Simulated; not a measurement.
A 3-atom cell of WN₂ started from a crystallographic database, relaxed with r2SCAN+rVV10 in a PAW code. Space group R-3m (No. 166), trigonal; conventional cell a = 3.004 Å, c = 14.216 Å, 12.35 Å³ an atom. W is surrounded by 6 N at 2.02 Å and 6 W at 3.00 Å; N is surrounded by 3 W at 2.02 Å.

The axes x, y and z are those of this cell:
```
W N
1.0
     1.50215    0.86727    4.73870
    -1.50215    0.86727    4.73870
     0.00000   -1.73453    4.73870
W N
1 2
Direct
  0.00000 0.00000 0.00000
  0.26109 0.26109 0.26109
  0.73891 0.73891 0.73891
```

Unstrained: With HSE06 the valence top lies at Γ–S₀ (0.33 of the way from Γ) and the conduction bottom at Γ, 0.659 eV higher; the smallest vertical gap, at Γ, is 1.030 eV. The lowest empty level at T lies only 27 meV higher, so the place of the conduction bottom isn't settled. Meshes: HSE06 6×6×6. Strains are changes of length per length. After each strain the atoms were relaxed again with r2SCAN+rVV10 in this cell and within any symmetry left, so distortions that break it or need a larger cell weren't tested; points keep the names that they have in the unstrained zone. Calculated for a static, non-magnetic cell.

(1) Estimate what isotropic -1.3 % on every length does to the gap.

(2) Apply epitaxial -5.04 % in the xy plane, free normal strain +3.18 %. How far does the gap move, against the unstrained cell?

(3) Apply uniaxial -0.43 % along y, other directions held. How far does the gap move, against the unstrained cell?

(4) Order the strained cells by their HSE06 gap, smallest first.
A. epitaxial -5.04 % in the xy plane
B. uniaxial -0.43 % along y, other directions held
C. isotropic -1.3 % on every length

Answers

(1) HSE06: the gap goes from 0.659 to 0.697 eV (+0.038 eV).

(2) HSE06: the gap goes from 0.659 to 1.062 eV (+0.402 eV).

(3) HSE06: the gap goes from 0.659 to 0.651 eV (-0.009 eV).

(4) B (0.65 eV), C (0.70 eV), A (1.06 eV).

No spin-orbit coupling is included; it can move band edges with weight on the heavy atoms by tenths of an eV.

Where an edge lies off the special points, it is a point of the mesh or the k point where a search put PBE's edge or least direct gap, reused for the other functionals, whose own edges may lie a little apart.

Timing: 4 timed runs behind this (HSE06 single point; inputs of 3 atoms) needed 38 to 49 s of wall time each, on 4 threads of Arm Neoverse V1. Launch command: `dft run input.yaml --threads 4 --pin off --max-ram 4608MiB --backend cpu --events-out ev --progress --plain --runs-dir out`. The hosts were shared, so the times are rough. The program was a development build.
